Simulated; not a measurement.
Notes on BaTa$_{2}$Bi$_{2}$O$_{9}$

```yaml
crystal:
  lattice:
    - [0.00000, 3.98324, 0.00000]
    - [3.98324, 0.00000, 0.00000]
    - [1.99162, 1.99162, -12.97818]
  atoms:
    - { symbol: O, position: [0.34032, 0.34032, 0.31936] }
    - { symbol: O, position: [0.65968, 0.65968, 0.68064] }
    - { symbol: Ba, position: [0.00000, 0.00000, 0.00000] }
    - { symbol: Ta, position: [0.41200, 0.41200, 0.17600] }
    - { symbol: Ta, position: [0.58800, 0.58800, 0.82400] }
    - { symbol: O, position: [0.50000, 0.50000, 0.00000] }
    - { symbol: O, position: [0.75000, 0.25000, 0.50000] }
    - { symbol: O, position: [0.25000, 0.75000, 0.50000] }
    - { symbol: O, position: [0.92127, 0.42127, 0.15746] }
    - { symbol: O, position: [0.42127, 0.92127, 0.15746] }
    - { symbol: O, position: [0.07873, 0.57873, 0.84254] }
    - { symbol: O, position: [0.57873, 0.07873, 0.84254] }
    - { symbol: Bi, position: [0.20187, 0.20187, 0.59626] }
    - { symbol: Bi, position: [0.79813, 0.79813, 0.40374] }
```

Single point with PBE, no spin polarisation. Cutoff 420 eV, PAW datasets, 7×7×7 Γ-centred k mesh, fermi-dirac filling (width 0.1 eV).

- Band edges: Within 0.7 eV of the edges, the states project mainly on O p (93 %) below the gap and on Bi p (73 %) above it.
- Formation energy: -2.32 eV an atom against the elements' usual phases (free molecules for gases, crystals otherwise, with no correction for O₂ or N₂), so it is bound against them; other compounds may still compete. Relaxing would lower it.
- Charges: Bader charges in e: Ba +1.55, Ta +2.88, Bi +1.89, O -1.35 to -1.15. In the mean Ta gives up most and O takes most.
- Electronic structure: The gap is 0.94 eV, indirect (the least direct gap found is 1.26 eV). A semilocal functional usually gives too small a gap.
- Stress: The pressure is -3.6 GPa (compression positive), so with the atoms held at these fractions the cell would first shrink; the forces are large, so a full relaxation may end otherwise. The principal stresses -4.5, -4.5, -1.8 GPa differ, so its shape would change too.

Origin: a database entry at a rescaled volume. Caveats: no spin-orbit coupling, which can shift this gap by tenths of an eV; atoms or cell far from equilibrium.

Cost: the run behind this (14 atoms in its input) needed 3.3 min of wall time on one thread (processor not recorded). The program was a development build.
